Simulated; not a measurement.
# MoH2Cl2O3: a single-point run

Aim: the field gradients at the nuclei of MoH2Cl2O3, from a sound single-point run.

Computed with an electronic-structure code (Kohn-Sham DFT, with the functional, basis and potentials that each input names, unless a step's input says otherwise).

1 further run of the same task is left out (set aside as unsound or not needed).

## (1) The starting structure

Symmetry: Pmn2_1, No. 31, orthorhombic system. Conventional cell: a = 9.264 Å, b = 3.930 Å, c = 7.890 Å, α = 90.00°, β = 90.00°, γ = 90.00°. Around H (site symmetry 1) lie 1 O at 0.97 Å. Mo (site symmetry m) has 4 O at 1.70 to 2.37 Å and 2 Cl at 2.36 Å as nearest neighbours. Around Cl (site symmetry 1) lie 1 Mo at 2.36 Å. O (site symmetry m) has 2 H at 0.97 Å as nearest neighbours. Around O (site symmetry m) lie 1 Mo at 1.70 Å. Around O (site symmetry m) lie 2 Mo at 1.77 to 2.19 Å.

Coordinates:

```
H Mo Cl O
1.0
     9.26397    0.00000    0.00000
     0.00000    3.92988    0.00000
     0.00000    0.00000    7.88999
H Mo Cl O
4 2 4 6
Direct
  0.58489 0.84283 0.45264
  0.41511 0.84283 0.45264
  0.91511 0.15718 0.95264
  0.08489 0.15718 0.95264
  0.50000 0.66180 0.79493
  0.00000 0.33820 0.29493
  0.74642 0.74989 0.73617
  0.25358 0.74989 0.73617
  0.75358 0.25011 0.23617
  0.24642 0.25011 0.23617
  0.50000 0.72431 0.49561
  0.00000 0.27569 0.99561
  0.50000 0.69955 0.00979
  0.00000 0.30045 0.50979
  0.50000 0.21485 0.76484
  0.00000 0.78515 0.26484
```

## (2) The run

Input file input.yaml:

```yaml
crystal:
  lattice:
    - [9.263968, 0.0, 0.0]
    - [0.0, 3.929883, 0.0]
    - [0.0, 0.0, 7.889991]
  atoms:
    - { symbol: H, position: [0.584886, 0.842825, 0.452642] }
    - { symbol: H, position: [0.415114, 0.842825, 0.452642] }
    - { symbol: H, position: [0.915114, 0.157175, 0.952642] }
    - { symbol: H, position: [0.084886, 0.157175, 0.952642] }
    - { symbol: Mo, position: [0.5, 0.661799, 0.794933] }
    - { symbol: Mo, position: [0.0, 0.338201, 0.294933] }
    - { symbol: Cl, position: [0.746424, 0.749895, 0.73617] }
    - { symbol: Cl, position: [0.253576, 0.749895, 0.73617] }
    - { symbol: Cl, position: [0.753576, 0.250105, 0.23617] }
    - { symbol: Cl, position: [0.246424, 0.250105, 0.23617] }
    - { symbol: O, position: [0.5, 0.724313, 0.495609] }
    - { symbol: O, position: [0.0, 0.275687, 0.995609] }
    - { symbol: O, position: [0.5, 0.699552, 0.009793] }
    - { symbol: O, position: [0.0, 0.300448, 0.509793] }
    - { symbol: O, position: [0.5, 0.214851, 0.764841] }
    - { symbol: O, position: [0.0, 0.785149, 0.264841] }
kpoints:
  mp_grid: { grid: [4, 8, 4] }
scf:
  occupations: { method: fermi_dirac, width: 0.02 }
  initial_density: { chi_scale: 0.0 }
hamiltonian:
  xc: pbe
  pseudopotentials: { kind: nc, accuracy: standard }
output:
  forces: true
  stress: true
  populations: true
  efg:
    quadrupole_moments_barn: { H: 0.00285783, Mo: -0.022, Cl: -0.08112, O: -0.02558 }
    contact_densities: true
```

Run with:

```bash
$ dft run input.yaml --threads 1 --pin off --max-ram 2560MiB --backend cpu --events-out ev --progress --plain --runs-dir out
```

Log:

```text
Error: output.efg without hamiltonian.pseudopotentials.kind: paw|paw_fr|all_electron or hamiltonian.pseudopotentials.kind: all_electron — the all-electron EFG reconstruction needs the PAW one-centre densities; drop the efg request, or set kind: paw (paw_fr under spin-orbit coupling) (under a functional that reads the kinetic-energy density, kind: paw is refused in some combinations and carries risks of its own in the rest: see hamiltonian.xc for the refusals and hamiltonian.pseudopotentials.kind for the risks, both in the input reference; kind: paw is refused beside gw.static_remainder)
```

Wall time 0.01 s (1 thread of Arm Neoverse V2, shared host); peak memory 0.06 GiB.

## (3) Diagnosis

The run ended at the input check. The line that matters: «output.efg without hamiltonian.pseudopotentials.kind: paw|paw_fr|all_electron or hamiltonian.pseudopotentials.kind: all_electron — the all-electron EFG reconstruction needs the PAW one-centre densities; drop the efg request ...»

The program refuses this combination of settings.

The cure: choose a set-up that the feature supports.

## (4) Outcome

| quantity | value |
| --- | --- |
| ending | refused |
| cause | not implemented for this set-up |

**Reading.** Nothing from this run should be quoted.
